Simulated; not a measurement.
# CsFe2As2 (I4/mmm): further runs, part 2 of 3

## 3. Relaxation of cell and atoms, PBEsol, collinear spin, ferromagnetic start, target pressure 2 GPa, at which the enthalpy is minimised

File input.yaml:

```yaml
crystal:
  lattice:
    - [-1.8358357573, 1.8358357573, 8.0064421533]
    - [1.8358357573, -1.8358357573, 8.0064421533]
    - [1.8358357573, 1.8358357573, -8.0064421533]
  atoms:
    - { symbol: Cs, position: [0.0, 0.0, 0.0] }
    - { symbol: As, position: [0.34436788, 0.34436788, 0.0] }
    - { symbol: As, position: [0.65563212, 0.65563212, 0.0] }
    - { symbol: Fe, position: [0.25, 0.75, 0.5], spin: 3.0 }
    - { symbol: Fe, position: [0.75, 0.25, 0.5], spin: 3.0 }
hamiltonian:
  xc: pbesol
  pseudopotentials: { kind: paw }
magnetization:
  spin_polarized: true
kpoints:
  mp_grid: { grid: [10, 10, 10] }
scf:
  occupations: { method: fermi_dirac, width: 0.05 }
output:
  forces: true
  stress: true
  eigenvalues: true
  write_density: true
  write_potential: true
  elf: true
  volumetric_format: npy
relax:
  f_tol: 0.01
  max_steps: 40
  cell: { stress_tol: 0.05, p_target: 2.0 }
```

Potentials or basis: built-in PAW.

Run with:

```sh
> dft run input.yaml --threads 2 --pin off --max-ram 5632MiB --backend cpu --events-out ev --progress --plain --runs-dir out
```

Log:

```text
Warning: RAYON_NUM_THREADS=2 ignored (pool sized by the plan → 2); use --threads N
basis.fft_grid_basis auto: the FFT boxes are laid along the combinations [[1, -1, 0], [0, 1, 0], [1, 0, 1]] of the cell's own vectors, 5.193, 8.417 and 3.672 Å long. The dense box has 36×60×25 points. Along the cell's own vectors, as sized, it would have 60×60×60, 4.00 times as many. Of the 16 symmetry operations that the crystal satisfies within crystal.symmetry.tolerance (time reversal apart; of a slab, those that keep its plane) the dense box along the cell's own vectors carries 16, and the one as laid loses 14 of those. basis.fft_grid_basis: typed keeps the cell's own vectors: state it where this run's energies or levels are differenced outside the engine with another run's, or held beside a run that keeps those vectors. Those combinations have planes normal to reciprocal vector 3, as the cell's own vectors have. Each planar average written beside output.write_density, output.write_potential has a row for each plane of the box: 25. The volumetric files lie along those combinations, not along the cell's own vectors: a cube or XSF file states them, and fields.json those of NumPy files.
[... 8 set-up lines as earlier in the session ...]
Crystal: 5 atoms, lattice volume = 107.936 Å³
Basis set: ecut = 420 eV, 2127 PW (Γ), FFT grids on a1−a2, a2, a1+a3, exchange–correlation on 72×120×50 points (8 copies of the dense FFT grid, shifted against one another)
Bands: 47, of which v1, the nominal top of the filled ones, is band 36 counted from 1 (35 counted from 0)
[... 2 set-up lines as earlier in the session ...]
Magnetic group: BNS 139.531 (UNI 1191), of the structure as read, at distance tolerance 4.8e-5 Å
k-points: 102 of 1000
[... 2 set-up lines as earlier in the session ...]
[... 152 lines left out ...]
  atom   5  Fe    -0.00000000     0.00000000     0.00000000
  max |Σ_I F_I| component: 1.52e-18 eV/Å
--- Stress (GPa, compression-positive) ---
        2.004232       0.000000      -0.000000
        0.000000       2.004232       0.000000
       -0.000000       0.000000       1.987770
  P = ⅓ Tr σ = 1.9987 GPa (19.987 kbar)
--- Band table (eV; the first three rows and the last of 204) ---
  k-point 0 ↑: bands = ["-75.1283", "-75.0901", "-41.4995", "-41.4995", "-41.3381", "-41.3381", "-41.1728", "-41.1336", "-23.3622", "-23.3586", "-23.3431", "-23.3420", "-23.3396", "-23.3396", "-23.3390", "-23.3390", "-23.3161", "-23.3161", "-10.5562", "-0.5326", "0.2779", "3.1569", "3.5354", "3.5354", "6.9070", "7.7052", "8.2786", "8.2786", "8.8260", "9.8182", "9.8182", "10.7893", "10.9117", "11.3892", "11.9347", "11.9347", "12.4134", "13.1877", "14.0183", "14.8643", "15.0993", "15.0993", "16.0040", "17.6300", "17.8623", "18.3465", "18.3465"]
  k-point 1 ↑: bands = ["-75.1264", "-75.0919", "-41.5016", "-41.4827", "-41.3558", "-41.3366", "-41.1708", "-41.1354", "-23.3616", "-23.3583", "-23.3432", "-23.3422", "-23.3400", "-23.3396", "-23.3394", "-23.3390", "-23.3158", "-23.3158", "-10.5095", "-0.4022", "0.3925", "3.1133", "3.2901", "3.3335", "7.1979", "7.7888", "8.0511", "8.3586", "8.9485", "9.3975", "9.7666", "10.8753", "10.9070", "11.2730", "11.4266", "11.5303", "12.6518", "13.3380", "13.9381", "14.2922", "15.2104", "15.2276", "17.0495", "17.7070", "17.8512", "18.7337", "19.2853"]
  k-point 2 ↑: bands = ["-75.1216", "-75.0966", "-41.5071", "-41.4385", "-41.4019", "-41.3326", "-41.1657", "-41.1401", "-23.3598", "-23.3575", "-23.3435", "-23.3428", "-23.3409", "-23.3403", "-23.3395", "-23.3391", "-23.3151", "-23.3151", "-10.3862", "-0.0472", "0.6979", "2.8403", "2.8587", "3.0172", "7.4204", "7.9488", "8.0460", "8.4443", "8.5748", "9.2270", "9.5782", "10.6988", "10.7297", "10.8968", "11.0005", "11.0800", "12.7714", "13.2044", "13.2142", "13.7701", "16.0793", "16.4197", "16.9070", "17.0358", "17.9560", "18.4975", "19.2556"]
  k-point 101 ↓: bands = ["-74.0912", "-74.0517", "-40.4497", "-40.4497", "-40.2804", "-40.2804", "-40.2404", "-40.1996", "-23.3756", "-23.3718", "-23.3585", "-23.3574", "-23.3545", "-23.3545", "-23.3538", "-23.3538", "-23.3326", "-23.3325", "-10.5664", "-0.8272", "0.7423", "2.7771", "3.5256", "3.5256", "7.5731", "7.7448", "8.7395", "8.7395", "9.3785", "10.2256", "10.2256", "11.4003", "11.5609", "11.8213", "12.6014", "12.7303", "12.7303", "13.1457", "14.2082", "14.9940", "14.9940", "16.0104", "17.5116", "17.5577", "17.6295", "19.3303", "20.0161"]
--- Relaxed structure (5 steps of the walk, 5 accepted, 1 SCFs on fresh bases) ---
  F+E_penalty+E_count = -24111.10697537 eV   max|allowed force component| = 4.994e-3 eV/Å   (the final SCF, on the basis selected at the relaxed cell)
  cell:  # Å, volume = 100.2039 Å³
    - [-1.8303766020130465, 1.8303766020130465, 7.477284823229573]
    - [1.8303766020130465, -1.8303766020130465, 7.477284823229573]
    - [1.8303766020130465, 1.8303766020130465, -7.477284823229573]
  atoms:
    - { symbol: Cs, position: [-1.6520779456167432e-19, -1.652077945616742e-19, 2.204697306203462e-35] }
    - { symbol: As, position: [0.3437312599271987, 0.3437312599271987, -9.408656429498961e-35] }
    - { symbol: As, position: [0.6562687400728011, 0.6562687400728011, -1.2001763378227102e-34] }
    - { symbol: Fe, position: [0.25, 0.75, 0.49999999999999994] }
    - { symbol: Fe, position: [0.75, 0.25, 0.49999999999999994] }
```

rho_z.tsv:

```text
# z_ang	rho[e/angstrom^3]	rho_spin[e/angstrom^3]
# format = dft-planar-average/11
# lattice	-1.830376602	1.830376602	7.477284823
# lattice	1.830376602	-1.830376602	7.477284823
# lattice	1.830376602	1.830376602	-7.477284823
# sites	5
# site	55	0.000000000	-0.000000000	-0.000000000
# site	33	-0.000000000	-0.000000000	5.140353066
# site	33	-0.000000000	-0.000000000	9.814216580
# site	26	1.830376602	0.000000000	3.738642412
# site	26	0.000000000	1.830376602	3.738642412
0.000000	1.065022e0	-4.342391e-3
0.316507	1.009481e0	-4.201416e-3
0.633014	8.672381e-1	-3.770256e-3
0.949520	6.935812e-1	-2.922526e-3
1.266027	5.406535e-1	-1.474920e-3
1.582534	4.383326e-1	7.737498e-4
1.899041	3.964080e-1	4.491562e-3
2.215548	4.151839e-1	1.085362e-2
2.532054	4.933225e-1	2.055907e-2
2.848561	6.270367e-1	3.247591e-2
3.165068	7.992467e-1	4.323244e-2
3.481575	9.683944e-1	4.954086e-2
3.798082	1.075547e0	5.152013e-2
4.114588	1.075547e0	5.152013e-2
4.431095	9.683944e-1	4.954086e-2
4.747602	7.992467e-1	4.323244e-2
5.064109	6.270367e-1	3.247591e-2
5.380616	4.933225e-1	2.055907e-2
5.697122	4.151839e-1	1.085362e-2
6.013629	3.964080e-1	4.491562e-3
6.330136	4.383326e-1	7.737498e-4
6.646643	5.406535e-1	-1.474920e-3
6.963150	6.935812e-1	-2.922526e-3
7.279656	8.672381e-1	-3.770256e-3
7.596163	1.009481e0	-4.201416e-3
```

v_z.tsv:

```text
# z_ang	v_es[eV]	v_tot_up[eV]	v_tot_dn[eV]
# format = dft-planar-average/11
# xc	pbesol
# density_cutoff_ev	1680
# datasets	Cs=:simpson_from_first_knot:soft:shift=-1117510	As=:simpson_from_first_knot:soft:shift=-1129921	Fe=:simpson_from_first_knot:soft:shift=-844433
# lattice	-1.830376602	1.830376602	7.477284823
# lattice	1.830376602	-1.830376602	7.477284823
# lattice	1.830376602	1.830376602	-7.477284823
# sites	5
# site	55	0.000000000	-0.000000000	-0.000000000
# site	33	-0.000000000	-0.000000000	5.140353066
# site	33	-0.000000000	-0.000000000	9.814216580
# site	26	1.830376602	0.000000000	3.738642412
# site	26	0.000000000	1.830376602	3.738642412
0.000000	8.576915e0	-2.597521e0	-2.708764e0
0.316507	8.501338e0	-2.645729e0	-2.753809e0
0.633014	8.292088e0	-2.770140e0	-2.866866e0
0.949520	7.990578e0	-2.934716e0	-3.009052e0
1.266027	7.617227e0	-3.145438e0	-3.187064e0
1.582534	7.216329e0	-3.392152e0	-3.395802e0
[... 17 lines left out ...]
7.279656	8.292088e0	-2.770140e0	-2.866866e0
7.596163	8.501338e0	-2.645729e0	-2.753809e0
```

It took 9.2 min on 2 threads of Arm Neoverse N1, shared host; peak memory 1 GiB.

Results:

- Free energy: -24111.1070 eV
- Relaxed volume: 20.04 Å³/atom
- Relaxed cell: a = 7.913 Å, b = 7.913 Å, c = 7.913 Å, α = 153.25°, β = 153.25°, γ = 38.19°
- Space group after relaxing (to 0.05 Å): I4/mmm (No. 139)
- Energy change on relaxing (the enthalpy is what falls): -24.1 meV/atom
- Ionic steps: 6
- Pressure after relaxing: 2.0 GPa
- Largest force after relaxing: 0.005 eV/Å
- Band gap on the k mesh: none (metal or under the smearing width)
- Net moment: 1.59 μB per cell
- Absolute moment: 2.17 μB per cell
- Site moments: Cs -0.02; As -0.06; Fe +0.90 μB

Forces in eV/Å, atoms in the order of the input:
```
Cs   0.000  0.000  0.000
As   0.000  0.000 -0.005
As   0.000  0.000  0.005
Fe   0.000  0.000  0.000
Fe   0.000  0.000  0.000
```

The path:
```csv
step,energy change (eV),largest force (eV/Å),volume (Å³)
1,0.0000,0.9409,107.94
2,-0.0997,0.5112,101.51
3,-0.1061,0.0481,99.32
4,-0.1183,0.0034,100.00
5,-0.1214,0.0052,100.20
6,-0.1203,0.0050,100.20
```

Final structure:
```
CELL_PARAMETERS angstrom
-1.83038 1.83038 7.47728
1.83038 -1.83038 7.47728
1.83038 1.83038 -7.47728
ATOMIC_POSITIONS crystal
Cs 0.00000 0.00000 0.00000
As 0.34373 0.34373 0.00000
As 0.65627 0.65627 0.00000
Fe 0.25000 0.75000 0.50000
Fe 0.75000 0.25000 0.50000
```

Caveat: the plane-wave basis is chosen anew once the cell has moved, so the energies of steps on either side of that aren't comparable; only a ferromagnetic start was run, and an antiferromagnetic order may lie lower in energy; the PAW data sets come from PBE, with cores solved anew for the run's functional, which leaves a small shift of forces and pressure. Spin-orbit coupling is left out, which matters for the levels of Cs.

## 4. Relaxation of cell and atoms, PBEsol, collinear spin, ferromagnetic start, target pressure 5 GPa, at which the enthalpy is minimised

Changes to input.yaml since step 3:

```diff
@@ -31,2 +31,2 @@
   max_steps: 40
-  cell: { stress_tol: 0.05, p_target: 2.0 }
+  cell: { stress_tol: 0.05, p_target: 5.0 }
```

Potentials or basis: built-in PAW.

Run with:

```sh
> dft run input.yaml --threads 2 --pin off --max-ram 5632MiB --backend cpu --events-out ev --progress --plain --runs-dir out
```

Log:

```text
Warning: RAYON_NUM_THREADS=2 ignored (pool sized by the plan → 2); use --threads N
basis.fft_grid_basis auto: the FFT boxes are laid along the combinations [[1, -1, 0], [0, 1, 0], [1, 0, 1]] of the cell's own vectors, 5.193, 8.417 and 3.672 Å long. The dense box has 36×60×25 points. Along the cell's own vectors, as sized, it would have 60×60×60, 4.00 times as many. Of the 16 symmetry operations that the crystal satisfies within crystal.symmetry.tolerance (time reversal apart; of a slab, those that keep its plane) the dense box along the cell's own vectors carries 16, and the one as laid loses 14 of those. basis.fft_grid_basis: typed keeps the cell's own vectors: state it where this run's energies or levels are differenced outside the engine with another run's, or held beside a run that keeps those vectors. Those combinations have planes normal to reciprocal vector 3, as the cell's own vectors have. Each planar average written beside output.write_density, output.write_potential has a row for each plane of the box: 25. The volumetric files lie along those combinations, not along the cell's own vectors: a cube or XSF file states them, and fields.json those of NumPy files.
[... 8 set-up lines as earlier in the session ...]
Crystal: 5 atoms, lattice volume = 107.936 Å³
Basis set: ecut = 420 eV, 2127 PW (Γ), FFT grids on a1−a2, a2, a1+a3, exchange–correlation on 72×120×50 points (8 copies of the dense FFT grid, shifted against one another)
Bands: 47, of which v1, the nominal top of the filled ones, is band 36 counted from 1 (35 counted from 0)
[... 2 set-up lines as earlier in the session ...]
Magnetic group: BNS 139.531 (UNI 1191), of the structure as read, at distance tolerance 4.8e-5 Å
k-points: 102 of 1000
[... 11 set-up lines as earlier in the session ...]
Starting moments: Σ|m| = 6 μB on 2 of 5 sites
[... 2 set-up lines as earlier in the session ...]
SCF iter   1: F=—  HF=-24110.294845 eV  |F-HF|=—  |Δ(HF+E_count)|=         —  Δρ=3.07e-2 (↑3.07e-2 ↓2.33e-2)  dr2=5.66e0  dr2_m=1.49e-1  M=5.012 μB ∫|m|=5.558 μB  β_m=0.30  ethr=3.10e-3  ⟨swp⟩=7.2  Hψ=37312  notcnv=0  defer=47
Mixer restart at iter 1: flushing history
preconditioner: auto → Kerker (q_TF=auto, 2.544 Å⁻¹)  [metal: Δε(μ)=0.001 eV  Ē_g=8.431 eV  σ=0.050 eV  W_gap=0.00  n_scr=34 (ndim 8)  ℏωp=20.5 eV  f_vac=0.002  D(μ)=5.24/eV (n_scr^D=50)]
spin=Collinear: Kerker preconditioning applied to the charge; magnetization (m = ρ↑ − ρ↓) channel mixes plain (no charge-response kernel on spin).
[... 121 lines left out ...]
Spin contamination: 0.0631 ħ² per cell (⟨S²⟩ above its minimum at these occupations)
Per-site moments (μB) at R_I (Å): [(-0.01608872515735927, 1.4064647414409037), (-0.05774028209227239, 0.9472502069520128), (-0.0577402820922725, 0.9472502069520132), (0.9225932469350354, 0.9472502069520128), (0.9225932469350354, 0.9472502069520128)]
Free energy (F): -24111.016516 eV
Harris-Foulkes:  -24111.016516 eV  (|F-HF|=3.64e-12)
Internal energy: -24110.984672 eV  (E = F + TS)
E sigma→0 (E₀):  -24111.000594 eV
Entropy (-TS):   -0.031845 eV (-6.369 meV/atom)
Fermi energy:    12.492071 eV
--- Per-component energies (eV) ---
  E_band       = -994.261745
  E_kinetic    = 1068.268140
  E_local      = -13262.491502  (includes V_loc(G=0)·N_el)
  E_nonlocal   = -868.290106
  E_hartree    = 6409.517785
  E_xc         = -570.799377
  E_vxc        = -596.232730  (∫ρ·V_xc dr)
  E_paw        = -11239.133000  (= ΣΔE_a)
  E_vpaw       = -154.552514  (= ΣTr[D̂ρ^β])
  E_aug_tail   = 0.001798  (compensation charges beyond the density's cutoff)
  E_ewald      = -5650.493830
  E_core_change = 2.435421  (= ΣΔE_core)
  E_smearing   = -0.031845  (= −TS)
  E_closure    = -0.000000  (closes the sum)
  Σ components = -24111.016516   (vs F -24111.016516, Δ=0.00e0)
--- Forces (eV/Å), atoms counted from 1 ---
  atom   1  Cs    -0.00000000     0.00000000     0.00000000
  atom   2  As    -0.00000000     0.00000000    -0.00940618
  atom   3  As     0.00000000     0.00000000     0.00940618
  atom   4  Fe    -0.00000000     0.00000000    -0.00000000
  atom   5  Fe    -0.00000000     0.00000000     0.00000000
  max |Σ_I F_I| component: 5.20e-18 eV/Å
--- Stress (GPa, compression-positive) ---
        4.989427       0.000000      -0.000000
        0.000000       4.989427       0.000000
       -0.000000       0.000000       4.950740
  P = ⅓ Tr σ = 4.9765 GPa (49.765 kbar)
--- Band table (eV; the first three rows and the last of 204) ---
  k-point 0 ↑: bands = ["-74.5288", "-74.4839", "-40.9052", "-40.9052", "-40.7220", "-40.7220", "-40.5826", "-40.5376", "-22.7320", "-22.7282", "-22.7123", "-22.7113", "-22.7081", "-22.7081", "-22.7072", "-22.7072", "-22.6832", "-22.6831", "-9.8576", "0.0050", "0.7323", "3.9126", "4.3132", "4.3132", "7.4239", "8.3028", "8.8516", "8.8516", "9.3654", "10.4888", "10.4888", "11.3158", "11.5071", "12.0584", "12.5853", "12.5853", "13.1273", "13.7547", "14.6117", "15.6644", "15.8063", "15.8063", "16.9104", "18.5430", "18.5911", "19.1190", "19.1190"]
  k-point 1 ↑: bands = ["-74.5266", "-74.4861", "-40.9076", "-40.8861", "-40.7421", "-40.7203", "-40.5804", "-40.5397", "-22.7313", "-22.7278", "-22.7125", "-22.7116", "-22.7085", "-22.7080", "-22.7076", "-22.7073", "-22.6829", "-22.6828", "-9.8041", "0.1353", "0.8587", "3.8599", "4.0348", "4.0881", "7.7536", "8.3833", "8.6136", "8.9366", "9.4932", "10.0395", "10.4447", "11.4511", "11.4815", "11.9373", "12.0248", "12.1860", "13.3488", "13.9725", "14.5673", "15.0156", "15.9299", "15.9887", "17.9335", "18.4634", "18.6290", "19.5019", "20.2026"]
  k-point 2 ↑: bands = ["-74.5209", "-74.4916", "-40.9140", "-40.8360", "-40.7946", "-40.7157", "-40.5745", "-40.5451", "-22.7293", "-22.7268", "-22.7129", "-22.7122", "-22.7094", "-22.7087", "-22.7079", "-22.7074", "-22.6821", "-22.6820", "-9.6630", "0.4881", "1.1990", "3.5520", "3.5645", "3.7404", "7.9945", "8.5140", "8.6368", "9.0459", "9.1669", "9.7864", "10.2487", "11.2780", "11.3351", "11.4522", "11.6517", "11.7168", "13.4574", "13.8490", "13.8709", "14.4588", "16.8975", "17.1816", "17.6776", "17.7516", "18.7303", "19.4933", "20.0216"]
  k-point 101 ↓: bands = ["-73.4663", "-73.4199", "-39.8273", "-39.8273", "-39.6350", "-39.6350", "-39.6338", "-39.5869", "-22.7454", "-22.7413", "-22.7278", "-22.7268", "-22.7232", "-22.7232", "-22.7223", "-22.7223", "-22.7001", "-22.6999", "-9.8687", "-0.3498", "1.2882", "3.4833", "4.3035", "4.3035", "8.1219", "8.3750", "9.3123", "9.3123", "9.9276", "10.9448", "10.9448", "11.9962", "12.0641", "12.4125", "13.3190", "13.4095", "13.4095", "13.8744", "14.8384", "15.6232", "15.6232", "16.8210", "18.1254", "18.5334", "18.6030", "20.2680", "20.7805"]
--- Relaxed structure (5 steps of the walk, 5 accepted, 1 SCFs on fresh bases) ---
  F+E_penalty+E_count = -24111.01651650 eV   max|allowed force component| = 9.406e-3 eV/Å   (the final SCF, on the basis selected at the relaxed cell)
  cell:  # Å, volume = 95.9944 Å³
    - [-1.8075030367113805, 1.8075030367113805, 7.345611616426371]
    - [1.8075030367113805, -1.8075030367113805, 7.345611616426371]
    - [1.8075030367113805, 1.8075030367113805, -7.345611616426371]
  atoms:
    - { symbol: Cs, position: [-4.6041516517187885e-20, -4.6041516517187957e-20, -1.368715428014787e-35] }
    - { symbol: As, position: [0.3464120752476093, 0.3464120752476093, 1.7182875525084005e-35] }
    - { symbol: As, position: [0.6535879247523906, 0.6535879247523906, -1.544094981626901e-35] }
    - { symbol: Fe, position: [0.25, 0.75, 0.49999999999999994] }
    - { symbol: Fe, position: [0.75, 0.25, 0.49999999999999994] }
```

It took 10 min on 2 threads of Arm Neoverse N1, shared host; peak memory 1 GiB.

Results:

```yaml
Free_energy: -24111.0165 eV
Relaxed_volume: 19.20 Å³/atom
Relaxed_cell: a = 7.778 Å, b = 7.778 Å, c = 7.778 Å, α = 153.12°, β = 153.12°, γ = 38.37°
Space_group_after_relaxing_to_0.05_Å: I4/mmm (No. 139)
Energy_change_on_relaxing_the_enthalpy_is_what_falls: -6.0 meV/atom
Ionic_steps: 6
Pressure_after_relaxing: 5.0 GPa
Largest_force_after_relaxing: 0.009 eV/Å
Band_gap_on_the_k_mesh: none (metal or under the smearing width)
Net_moment: 1.64 μB per cell
Absolute_moment: 2.21 μB per cell
Site_moments: Cs -0.02; As -0.06; Fe +0.92 μB
```

Forces on the atoms (eV/Å):
```
Cs   0.000  0.000  0.000
As   0.000  0.000 -0.009
As   0.000  0.000  0.009
Fe   0.000  0.000  0.000
Fe   0.000  0.000  0.000
```

Step by step:
| step | energy change (eV) | largest force (eV/Å) | volume (Å³) |
| --- | --- | --- | --- |
| 1 | 0.0000 | 0.9409 | 107.94 |
| 2 | -0.0527 | 0.4849 | 98.26 |
| 3 | 0.0112 | 0.0068 | 94.84 |
| 4 | -0.0243 | 0.0064 | 95.80 |
| 5 | -0.0316 | 0.0096 | 95.99 |
| 6 | -0.0299 | 0.0094 | 95.99 |

Final structure:
```yaml
crystal:
  lattice:
    - [-1.80750, 1.80750, 7.34561]
    - [1.80750, -1.80750, 7.34561]
    - [1.80750, 1.80750, -7.34561]
  atoms:
    - { symbol: Cs, position: [0.00000, 0.00000, 0.00000] }
    - { symbol: As, position: [0.34641, 0.34641, 0.00000] }
    - { symbol: As, position: [0.65359, 0.65359, 0.00000] }
    - { symbol: Fe, position: [0.25000, 0.75000, 0.50000] }
    - { symbol: Fe, position: [0.75000, 0.25000, 0.50000] }
```

Levels at points of the mesh, in eV from the Fermi level:
Spin up:
```tsv
k point	band 34	band 35	band 36	band 37	band 38	band 39
(0.00, 0.00, 0.00)	-0.43	0.09	0.09	0.64	1.26	2.12
(0.00, 0.00, -0.50)	-1.81	-1.21	-0.92	-0.73	-0.73	0.87
(0.00, -0.50, 0.00)	-1.46	-1.21	-1.14	0.91	1.35	2.25
(-0.50, -0.50, -0.50)	-0.44	-0.43	0.25	0.25	0.64	2.32
```
Spin down:
```
              k point  band 30  band 31  band 32  band 33  band 34  band 35  band 36  band 37  band 38  band 39
   (0.00, 0.00, 0.00)    -1.69    -1.69    -0.83    -0.44     0.80     0.80     0.83     1.35     1.38     2.10
  (0.00, 0.00, -0.50)    -2.08    -1.82    -1.69    -1.66    -1.48    -0.18     0.01     0.33     0.33     1.42
  (0.00, -0.50, 0.00)    -2.55    -1.02    -1.01    -0.69    -0.56    -0.44    -0.44     1.41     1.83     2.55
(-0.50, -0.50, -0.50)    -1.55    -1.55    -0.50    -0.43    -0.08     0.83     0.92     0.92     1.38     2.35
```

Caveat: the plane-wave basis is chosen anew once the cell has moved, so the energies of steps on either side of that aren't comparable; only a ferromagnetic start was run, and an antiferromagnetic order may lie lower in energy; the PAW data sets come from PBE, with cores solved anew for the run's functional, which leaves a small shift of forces and pressure. The run has no spin-orbit coupling, so splittings on Cs are missing.

(Continued in part 3 of 3.)
